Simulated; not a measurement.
# AlP (P1): convergence with basis error

Aim: find how far basis error must go before the results for AlP settle, at LDA. This setting moves, with any that are tied to it; all else stays.

Program: an electronic-structure code. These are calculated values, not measurements. Logs are shortened: lines on timing, memory, paths and dates and some standing lists are left out, and cuts for length are marked.

**1. The cell of the first run**

The typed cell holds 2 atoms: a = 3.854 Å, b = 3.854 Å, c = 3.854 Å, α = 60.00°, β = 60.00°, γ = 60.00°.

The cell isn't the ideal one: atoms moved at random, drawn with an rms of 0.15 Å.

**2. With basis error 0.03 eV/atom**

The input, input.yaml:

```yaml
crystal:
  lattice:
    - [0.0, 2.7255, 2.7255]
    - [2.7255, 0.0, 2.7255]
    - [2.7255, 2.7255, 0.0]
  atoms:
    - { symbol: P, position: [0.735832, 0.787657, 0.68136] }
    - { symbol: Al, position: [0.009307, 0.01908, 0.024568] }
kpoints:
  mp_grid: { grid: [5, 5, 5] }
scf:
  occupations: { method: fermi_dirac, width: 0.05 }
hamiltonian:
  xc: lda
  pseudopotentials: { kind: all_electron, lapw: { basis_error: 0.03 } }
output:
  forces: true
  stress: true
  eigenvalues: true
```

Potentials or basis: all-electron LAPW, scalar-relativistic.

Command:

```
dft run input.yaml --threads 1 --pin off --max-ram 3072MiB --backend cpu --events-out ev --progress --plain --runs-dir out
```

The log of the run:

```text
Warning: RAYON_NUM_THREADS=1 ignored (pool sized by the plan → 1); use --threads N
LAPW: plane waves up to 6.880 Å⁻¹, error target 3.0e-2 eV per atom; small_component_spin mean_spin; Al in spheres of 1.071 Å, 11 of its electrons in bands, Dirac shells []; P in spheres of 1.010 Å, 13 of its electrons in bands, Dirac shells [] (how accurate: hamiltonian.pseudopotentials.lapw.basis_error, Limitations)
Engine: dft, aarch64-unknown-linux-gnu
Pseudopotentials: kind: all_electron
Pseudopotential: P, LAPW, valence charge 13, lapw/all_electron/scalar/gaussian/P, Koelling and Harmon's equation, gaussian nucleus
Pseudopotential: Al, LAPW, valence charge 11, lapw/all_electron/scalar/gaussian/Al, Koelling and Harmon's equation, gaussian nucleus
Functional definition: SPW92
  exchange = slater_x
  correlation = pw_c
Crystal: 2 atoms, lattice volume = 40.492 Å³
Basis set: ecut = 180.36293804800087 eV, 229 PW (Γ), exchange–correlation at level 2
Bands: 16, of which v1, the nominal top of the filled ones, is band 12 counted from 1 (11 counted from 0)
Symmetry: 1 space group operations
Space group: P1 (ITA 1), of the structure as read, at distance tolerance 3.4e-5 Å
k-points: 63 of 125 (time reversal used)
Non-local potential: P, projectors of the file, none
Non-local potential: Al, projectors of the file, none
Initial density: superposition of atomic densities (chi_scale 0.1, normalization cell, long waves kept (reshape's long-wave potential 0.00 eV rms))
Initial wavefunctions: plane waves of lowest kinetic energy (no species holds an atomic orbital)
Functional: x = slater, c = lda
iter 1 solved again at ethr=6.58e-3 eV; its pass at ethr=1.00e-1 eV (dr2=1.58e0 eV) is discarded
SCF iter   1: F=—  HF=-15863.271438 eV  |F-HF|=—  |Δ(HF+E_count)|=         —  Δρ=5.09e-2  dr2=1.58e0  ethr=6.58e-3  ⟨swp⟩=2.0  Hψ=6903  notcnv=0
preconditioner: auto → none  [insulator: Δε(μ)=1.333 eV  Ē_g=10.233 eV  σ=0.050 eV  W_gap=1.00  n_scr=14 (ndim 8)  ℏωp=16.5 eV  f_vac=0.000  D(μ)=0.00/eV (n_scr^D=0)  ε∞_Penn≈3.6]
iter 2 solved again at ethr=3.39e-4 eV; its pass at ethr=6.58e-3 eV (dr2=8.15e-2 eV) is discarded
SCF iter   2: F=—  HF=-15862.775792 eV  |F-HF|=—  |Δ(HF+E_count)|=   4.96e-1  Δρ=1.71e-2  dr2=8.19e-2  ethr=3.39e-4  ⟨swp⟩=2.0  Hψ=5070  notcnv=0
SCF iter   3: F=—  HF=-15862.750620 eV  |F-HF|=—  |Δ(HF+E_count)|=   2.52e-2  Δρ=7.20e-3  dr2=1.53e-2  ethr=3.39e-4  ⟨swp⟩=2.0  Hψ=2772  notcnv=0
SCF iter   4: F=—  HF=-15862.747044 eV  |F-HF|=—  |Δ(HF+E_count)|=   3.58e-3  Δρ=5.10e-4  dr2=6.60e-5  ethr=6.39e-5  ⟨swp⟩=2.0  Hψ=2527  notcnv=0
SCF iter   5: F=—  HF=-15862.747040 eV  |F-HF|=—  |Δ(HF+E_count)|=   4.07e-6  Δρ=8.81e-5  dr2=3.05e-6  ethr=2.75e-7  ⟨swp⟩=3.0  Hψ=2723  notcnv=0
SCF iter   6: F=—  HF=-15862.747039 eV  |F-HF|=—  |Δ(HF+E_count)|=   1.14e-6  Δρ=1.86e-5  dr2=1.02e-7  ethr=1.27e-8  ⟨swp⟩=3.0  Hψ=2687  notcnv=0
SCF iter   7: F=-15862.747039 eV  HF=-15862.747039 eV  |F-HF|=3.28e-9  |Δ(HF+E_count)|=   4.08e-8  Δρ=3.33e-6  dr2=4.78e-9  ethr=4.26e-10  ⟨swp⟩=3.0  Hψ=2672  notcnv=0
SCF 1 converged in 7 iterations: F = -15862.747039 eV  dr2 = 4.78e-9
SCF converged after 7 iterations
Free energy (F): -15862.747039 eV
Harris-Foulkes:  -15862.747039 eV  (|F-HF|=3.28e-9)
Internal energy: -15862.746988 eV  (E = F + TS)
E sigma→0 (E₀):  -15862.747014 eV
Entropy (-TS):   -0.000051 eV (-0.026 meV/atom)
Fermi energy:    7.209268 eV
--- Per-component energies (eV) ---
  E_band       = -1509.668915
  E_kinetic    = 15897.737513
  E_xc         = -1083.251003
  E_electrostatic = -30677.233498  (all electrons and nuclei)
  E_smearing   = -0.000051  (= −TS)
  E_closure    = 0.000000  (closes the sum)
  E_atoms      = -15852.106493  (free atoms, spherical and without spin; not in F)
  Σ components = -15862.747039   (vs F -15862.747039, Δ=0.00e0)
  Basis errors (estimates in eV, not in F): energy 1.6e-2 per atom: plane waves 1.5e-2 (8.4e-3 summed), levels above the bands 4.0e-55, relativity 8.3e-9, radial functions 7.5e-4, core shells 2.3e-10; eigenvalues (radial functions only) 5.0e-5; not estimated: angular momenta, meshes, grids; target (lapw.basis_error) 3.0e-2; muffin-tin radii Al 1.071 Å, P 1.010 Å
--- Forces (eV/Å), atoms counted from 1 ---
  atom   1  P      2.20665324     3.07976409    -1.89949363
  atom   2  Al    -2.20663107    -3.07974363     1.89945809
  max |Σ_I F_I| component: 3.55e-5 eV/Å
--- Stress (GPa, compression-positive) ---
        4.454460       4.634146     -11.147583
        4.634146       1.377353      -7.335896
      -11.147583      -7.335896       7.457659
  P = ⅓ Tr σ = 4.4298 GPa (44.298 kbar)
--- Band table (eV; the first three rows and the last of 63) ---
  k-point 0: bands = ["-159.6077", "-110.9439", "-110.9344", "-110.9235", "-95.6324", "-57.8573", "-57.8277", "-57.8020", "-5.4425", "5.1225", "6.2216", "6.9387", "9.1720", "10.3862", "10.6709", "11.2078"]
  k-point 1: bands = ["-159.6078", "-110.9441", "-110.9346", "-110.9236", "-95.6325", "-57.8575", "-57.8280", "-57.8024", "-4.9841", "3.0544", "5.7672", "6.5196", "9.7294", "11.1773", "11.4574", "12.0296"]
  k-point 2: bands = ["-159.6078", "-110.9444", "-110.9345", "-110.9236", "-95.6325", "-57.8575", "-57.8280", "-57.8029", "-3.8705", "0.4144", "5.2904", "6.0877", "9.0944", "10.8295", "11.9205", "13.9434"]
  k-point 62: bands = ["-159.6077", "-110.9440", "-110.9347", "-110.9236", "-95.6324", "-57.8576", "-57.8281", "-57.8025", "-3.5345", "0.7903", "3.9257", "4.7997", "8.8480", "11.3736", "12.9510", "13.9824"]
```

It took 6.1 s on 1 thread of Arm Neoverse V2, shared host; peak memory 0.21 GiB.

Results:

```
Free energy            : -15862.7470 eV
Pressure               : 4.4 GPa
Largest force          : 4.238 eV/Å
Band gap on the k mesh : 0.59 eV, indirect (least direct gap 2.23 eV)
```

**3. With basis error 0.01 eV/atom**

input.yaml, as its differences from that of step 2:

```diff
@@ -14,3 +14,3 @@
   xc: lda
-  pseudopotentials: { kind: all_electron, lapw: { basis_error: 0.03 } }
+  pseudopotentials: { kind: all_electron, lapw: { basis_error: 0.01 } }
 output:
```

Potentials or basis: all-electron LAPW, scalar-relativistic.

Command:

```
dft run input.yaml --threads 1 --pin off --max-ram 3072MiB --backend cpu --events-out ev --progress --plain --runs-dir out
```

It took 8.1 s on 1 thread of Arm Neoverse V2, shared host; peak memory 0.23 GiB.

What came out:

* Free energy: -15862.7651 eV
* Pressure: 4.3 GPa
* Largest force: 4.238 eV/Å
* Band gap on the k mesh: 0.59 eV, indirect (least direct gap 2.23 eV)

**4. With basis error 0.003 eV/atom**

input.yaml, as its differences from that of step 3:

```diff
@@ -14,3 +14,3 @@
   xc: lda
-  pseudopotentials: { kind: all_electron, lapw: { basis_error: 0.01 } }
+  pseudopotentials: { kind: all_electron, lapw: { basis_error: 0.003 } }
 output:
```

Command:

```
dft run input.yaml --threads 1 --pin off --max-ram 3072MiB --backend cpu --events-out ev --progress --plain --runs-dir out
```

Run time: 12 s. Hardware: 1 thread of Arm Neoverse V2, shared host; peak memory 0.26 GiB.

Results:

```yaml
Free_energy: -15862.7714 eV
Pressure: 4.2 GPa
Largest_force: 4.238 eV/Å
Band_gap_on_the_k_mesh: 0.59 eV, indirect (least direct gap 2.23 eV)
```

**5. With basis error 0.001 eV/atom**

input.yaml, as its differences from that of step 4:

```diff
@@ -14,3 +14,3 @@
   xc: lda
-  pseudopotentials: { kind: all_electron, lapw: { basis_error: 0.003 } }
+  pseudopotentials: { kind: all_electron, lapw: { basis_error: 0.001 } }
 output:
```

Command:

```
dft run input.yaml --threads 1 --pin off --max-ram 3072MiB --backend cpu --events-out ev --progress --plain --runs-dir out
```

Run time: 15 s. Hardware: 1 thread of Arm Neoverse V2, shared host; peak memory 0.29 GiB.

What came out:

```yaml
Free_energy: -15862.7730 eV
Pressure: 4.2 GPa
Largest_force: 4.238 eV/Å
Band_gap_on_the_k_mesh: 0.59 eV, indirect (least direct gap 2.23 eV)
```

**6. With basis error 0.0003 eV/atom**

input.yaml, as its differences from that of step 5:

```diff
@@ -14,3 +14,3 @@
   xc: lda
-  pseudopotentials: { kind: all_electron, lapw: { basis_error: 0.001 } }
+  pseudopotentials: { kind: all_electron, lapw: { basis_error: 0.0003 } }
 output:
```

Potentials or basis: all-electron LAPW, scalar-relativistic.

Command:

```
dft run input.yaml --threads 1 --pin off --max-ram 3072MiB --backend cpu --events-out ev --progress --plain --runs-dir out
```

It took 18 s on 1 thread of Arm Neoverse V2, shared host; peak memory 0.33 GiB.

Results (log left out):

```
Free energy            : -15862.7736 eV
Pressure               : 4.2 GPa
Largest force          : 4.238 eV/Å
Band gap on the k mesh : 0.59 eV, indirect (least direct gap 2.23 eV)
```

**7. With basis error 0.0001 eV/atom**

input.yaml, as its differences from that of step 6:

```diff
@@ -14,3 +14,3 @@
   xc: lda
-  pseudopotentials: { kind: all_electron, lapw: { basis_error: 0.0003 } }
+  pseudopotentials: { kind: all_electron, lapw: { basis_error: 0.0001 } }
 output:
```

Command:

```
dft run input.yaml --threads 1 --pin off --max-ram 3072MiB --backend cpu --events-out ev --progress --plain --runs-dir out
```

Run time: 26 s. Hardware: 1 thread of Arm Neoverse V2, shared host; peak memory 0.37 GiB.

The run converged. Its results:

* Free energy: -15862.7738 eV
* Pressure: 4.2 GPa
* Largest force: 4.238 eV/Å
* Band gap on the k mesh: 0.59 eV, indirect (least direct gap 2.23 eV)

**8. Result**

| basis error | energy less the tightest run, at zero smearing (meV/atom) | pressure (GPa) | SCF cycles | CPU time (s) | peak memory (GiB) |
| --- | --- | --- | --- | --- | --- |
| 0.03 eV/atom | 13.37 | 4.43 | 7 | 6.1 | 0.21 |
| 0.01 eV/atom | 4.35 | 4.30 | 7 | 8.1 | 0.23 |
| 0.003 eV/atom | 1.21 | 4.25 | 7 | 12 | 0.26 |
| 0.001 eV/atom | 0.37 | 4.23 | 7 | 15 | 0.29 |
| 0.0003 eV/atom | 0.08 | 4.23 | 7 | 18 | 0.33 |
| 0.0001 eV/atom | 0.00 | 4.23 | 7 | 26 | 0.37 |

Against the tightest run, the energy stays within 1 meV/atom from 0.001 eV/atom on; the pressure stays within 0.1 GPa from 0.01 eV/atom on. The tightest run that finished is the yardstick and may itself not be fully converged.

Caveats: an odd mesh through Γ misses points on the zone boundary, where band edges often lie.
